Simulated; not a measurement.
# K2PbS2O8: a single-point run

Aim: the field gradients at the nuclei of K2PbS2O8, from a sound single-point run.

Computed with an electronic-structure code (DFT, PBE, plane-wave PAW, default files, scalar-relativistic, unless a step's input says otherwise).

## (1) Starting point

Symmetry: R-3m, No. 166, trigonal system. The conventional cell has a = 5.497 Å, b = 5.497 Å, c = 20.864 Å, α = 90.00°, β = 90.00°, γ = 120.00°. K (site symmetry 3m) has 10 O at 2.74 to 2.87 Å as nearest neighbours. Pb (site symmetry -3m) has 6 O at 2.63 Å as nearest neighbours. Around S (site symmetry 3m) lie 4 O at 1.47 to 1.49 Å. O (site symmetry 3m) has 1 S at 1.47 Å as nearest neighbours. O (site symmetry m) is surrounded by 1 S at 1.49 Å.

As a file:

```
K Pb S O
1.0
     2.74850    1.58685    6.95467
    -2.74850    1.58685    6.95467
     0.00000   -3.17369    6.95467
K Pb S O
2 1 2 8
Direct
  0.79833 0.79833 0.79833
  0.20167 0.20167 0.20167
  0.00000 0.00000 0.00000
  0.40330 0.40330 0.40330
  0.59670 0.59670 0.59670
  0.33300 0.33300 0.33300
  0.66700 0.66700 0.66700
  0.72300 0.27900 0.27900
  0.27900 0.72300 0.27900
  0.27900 0.27900 0.72300
  0.72100 0.72100 0.27700
  0.72100 0.27700 0.72100
  0.27700 0.72100 0.72100
```

## (2) The calculation

File input.yaml:

```yaml
crystal:
  lattice:
    - [2.7484996439, 1.5868470093, 6.95467]
    - [-2.7484996439, 1.5868470093, 6.95467]
    - [0.0, -3.1736940186, 6.95467]
  atoms:
    - { symbol: K, position: [0.7983333333, 0.7983333333, 0.7983333333] }
    - { symbol: K, position: [0.2016666667, 0.2016666667, 0.2016666667] }
    - { symbol: Pb, position: [0.0, 0.0, 0.0] }
    - { symbol: S, position: [0.4033, 0.4033, 0.4033] }
    - { symbol: S, position: [0.5967, 0.5967, 0.5967] }
    - { symbol: O, position: [0.333, 0.333, 0.333] }
    - { symbol: O, position: [0.667, 0.667, 0.667] }
    - { symbol: O, position: [0.723, 0.279, 0.279] }
    - { symbol: O, position: [0.279, 0.723, 0.279] }
    - { symbol: O, position: [0.279, 0.279, 0.723] }
    - { symbol: O, position: [0.721, 0.721, 0.277] }
    - { symbol: O, position: [0.721, 0.277, 0.721] }
    - { symbol: O, position: [0.277, 0.721, 0.721] }
kpoints:
  mp_grid: { grid: [1, 1, 1] }
scf:
  occupations: { method: fermi_dirac, width: 0.02 }
  max_iter: 100
hamiltonian:
  xc: pbe
  pseudopotentials: { kind: paw }
output:
  forces: true
  stress: true
  populations: true
  efg:
    quadrupole_moments_barn: { K: 0.0603, S: -0.0694, O: -0.02558 }
    contact_densities: true
```

Command:

```sh
> dft run input.yaml --threads 1 --pin off --max-ram 2560MiB --backend cpu --events-out ev --progress --plain --runs-dir out
```

Q: Will this input give a usable result? If not, why, and what should change?

The program finished normally, with warnings (gradients without spin orbit). That alone doesn't make the input a sound one.

In the input, kpoints.mp_grid.grid is [1, 1, 1]. Band dispersion is ignored when only one k-point is used.

To check: set kpoints.mp_grid.grid to [5, 5, 5].

Cost: of two timed runs behind this (inputs of 13 atoms), the shorter took 4.6 s of wall time and the longer 17 s, on one thread of Arm Neoverse V2. The hosts were shared, and the program was a development build.
